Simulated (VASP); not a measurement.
## WS2: relaxation of cell and atoms with rev-vdW-DF2

The system is WS2, a slab with vacuum.

```xyz
6
Lattice="3.1800 0.0000 0.0000 -1.5900 2.7540 0.0000 0.0000 0.0000 27.3750" Properties=species:S:1:pos:R:3 pbc="T T T"
S     0.0000    1.8360    9.0000
S     0.0000    1.8360   12.1250
S     1.5900    0.9180   15.2500
S     1.5900    0.9180   18.3750
W     1.5900    0.9180   10.5625
W     0.0000    1.8360   16.8125
```

```json
{
 "Program": "VASP 6.6.1",
 "Task": "relaxation of cell and atoms",
 "Functional": "rev-vdW-DF2",
 "Potentials or basis": "VASP PAW PBE potentials, release 64 (S, W_sv)",
 "Cutoff": "600 eV",
 "k mesh": "12 × 12 × 1",
 "Occupations": "gaussian, width 0.03 eV",
 "Spin": "no spin polarisation",
 "Further INCAR settings": "ALGO = Normal; EDIFF = 1e-06; IBRION = 2; EDIFFG = -0.01; NSW = 90; ISIF = 3"
}
```

```json
{
  "Relaxed volume": "39.69 Å³/atom",
  "Relaxed cell": "a = 3.169 Å, b = 3.169 Å, c = 27.375 Å, α = 90.00°, β = 90.00°, γ = 120.00°",
  "Space group after relaxing (to 0.05 Å)": "P-3m1 (No. 164)",
  "Energy gained by relaxing": "1.2 meV/atom",
  "Ionic steps": "5",
  "Largest force after relaxing": "0.005 eV/Å",
  "Band gap on the k mesh": "1.44 eV, indirect (least direct gap 1.85 eV)"
}
```

Forces in eV/Å, atoms in the order of the input:
```
S    0.000  0.000  0.005
S    0.000  0.000  0.005
S    0.000  0.000 -0.005
S    0.000  0.000 -0.005
W    0.000  0.000  0.004
W    0.000  0.000 -0.004
```

Step by step:
| step | energy change (eV) | largest force (eV/Å) | pressure (GPa) | volume (Å³) |
| --- | --- | --- | --- | --- |
| 1 | 0.0000 | 0.2504 | 0.21 | 239.74 |
| 2 | -0.0063 | 0.0461 | -0.14 | 239.17 |
| 3 | -0.0067 | 0.0578 | -0.23 | 239.02 |
| 4 | -0.0066 | 0.0526 | 0.19 | 237.25 |
| 5 | -0.0074 | 0.0051 | -0.03 | 238.15 |

Final structure:
```
S W
1.0
     3.16945    0.00000    0.00000
    -1.58472    2.74482    0.00000
     0.00000    0.00000   27.37500
S W
4 2
Direct
  0.33333 0.66667 0.32825
  0.33333 0.66667 0.44351
  0.66667 0.33333 0.55649
  0.66667 0.33333 0.67175
  0.66667 0.33333 0.38585
  0.33333 0.66667 0.61415
```

Levels at points of the mesh, in eV from the valence-band top:
```tsv
k point	band 23	band 24	band 25	band 26	band 27	band 28	band 29	band 30
(0.00, 0.00, 0.00)	-1.88	-1.88	-0.64	0.00	2.57	2.57	2.59	2.59
(0.50, 0.00, 0.00)	-1.59	-1.50	-1.30	-1.23	2.54	2.56	2.90	3.04
```

Wall time 17 min on 2 MPI ranks on Intel(R) Xeon(R) 6975P-C (Granite Rapids), on a shared host, peak memory 1.3 GiB a rank.

Caveat: the PAW data sets were made with another functional, which shifts forces and pressure a little; spin-orbit coupling is left out, which moves the levels of the heavy elements.
